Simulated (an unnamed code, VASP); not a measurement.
# GaAgS2 in VASP and in the unnamed code

```
Ag Ga S
1.0
     4.03915   -4.03981    0.00000
     4.03915    4.03981    0.00000
    -4.03198    0.00000    5.16235
Ag Ga S
2 2 4
Direct
  0.11817 0.87225 0.50604
  0.87225 0.11817 0.00604
  0.61873 0.36928 0.50627
  0.36928 0.61873 0.00627
  0.70398 0.99457 0.25486
  0.49608 0.28294 0.75784
  0.99457 0.70398 0.75486
  0.28294 0.49608 0.25784
```

Change from the starting cell: volume scaled by 0.98.

Alike in both runs: task single point; functional PBE; k mesh 5 × 5 × 5; occupations fermi-dirac, width 0.05 eV; no spin polarisation.

|  | VASP | unnamed code |
| --- | --- | --- |
| version | VASP 6.6.1 | unnamed code |
| potentials or method | VASP PAW PBE potentials, release 64 (Ag, Ga_d, S) | unnamed-code PAW |
| plane-wave cutoff (eV) | 520 | 420 |
| valence electrons in the cell | 72 | 88 |

|  | VASP | unnamed code | unnamed code less VASP |
| --- | --- | --- | --- |
| gap on the k mesh at the Fermi level (eV) | 1.17 | 1.16 | -0.011 |
| least direct gap on the mesh (eV) | 1.17 | 1.16 | -0.011 |
| pressure (GPa) | 3.6 | 3.6 | +0.09 |
| largest component of the traceless stress (GPa) | 0.06 | 0.06 | +0.004 |
| rms of the force components (eV/Å) | 0.107 | 0.109 | +0.0019 |

Atom by atom the forces differ by 0.002 eV/Å (rms over components). The functional is the same, so the differences come from potentials, cutoffs and numerics. The two sets of potentials don't hold the same shells in valence.

Caveats: odd divisions of the mesh miss points on the zone boundary, where band edges often lie, so the gap on the mesh can be too wide (unnamed code).

How long it took:

- unnamed code: 12 s of wall time on 4 threads of an AMD EPYC 7R43 (Zen 3), started by `dft run input.yaml --threads 4 --pin off --max-ram 10240MiB --backend cpu --events-out ev --progress --plain --runs-dir out`.

Each run was timed once on a shared host, so it is rough. A run may also have computed things that aren't shown. The unnamed code was a development build. These times show the scale of the cost.
